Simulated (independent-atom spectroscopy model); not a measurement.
Photoelectron survey of SrAl₂S₄

Material: SrAl₂S₄, density 2.707 g/cm³ (from a DFT-relaxed cell). Simulated survey. Each area is atoms × Dirac-Hartree-Slater cross section × dipole angular factor (unpolarised light) × TPP-2M mean free path, with flat transmission and tabulated elemental binding energies, so there are no chemical shifts. The TPP-2M gap parameter is set to 0, which shortens the paths if the solid is an insulator. At this photon energy non-dipole terms are ignored and TPP-2M is extrapolated. Listed are full shells bound by more than 14 eV, with kinetic energy above 150 eV and area above 1 % of the strongest (a doublet is listed only if both partners pass the cuts on binding and kinetic energy, and then whole if its stronger partner passes 1 %); Auger lines and the 2s levels of N, O and F are left out, and shallow levels are bands in real solids.

Conditions: photon energy 2984.3 eV, 60° between source and analyser.

```csv
binding energy (eV),assignment,relative intensity
20.1,Sr 4p3/2,2.0
21.6,Sr 4p1/2,1.1
38.9,Sr 4s,1.6
72.6,Al 2p,1.8
117.8,Al 2s,5.4
134.2,Sr 3d5/2,5.1
136.0,Sr 3d3/2,3.6
162.5,S 2p3/2,8.2
163.6,S 2p1/2,4.2
230.9,S 2s,22.1
270.0,Sr 3p3/2,16.1
280.3,Sr 3p1/2,8.5
358.7,Sr 3s,9.7
1559.0,Al 1s,55.1
1940.0,Sr 2p3/2,62.0
2007.0,Sr 2p1/2,31.3
2216.0,Sr 2s,18.9
2472.0,S 1s,100.0
```

**Question.** How do the shares of the listed intensity compare with the atomic fractions?

**Answer.** Sr: 44.8 % of the intensity, 14.3 % of the atoms; S: 37.7 % of the intensity, 57.1 % of the atoms; Al: 17.5 % of the intensity, 28.6 % of the atoms. Subshell cross sections and mean free paths differ from peak to peak.
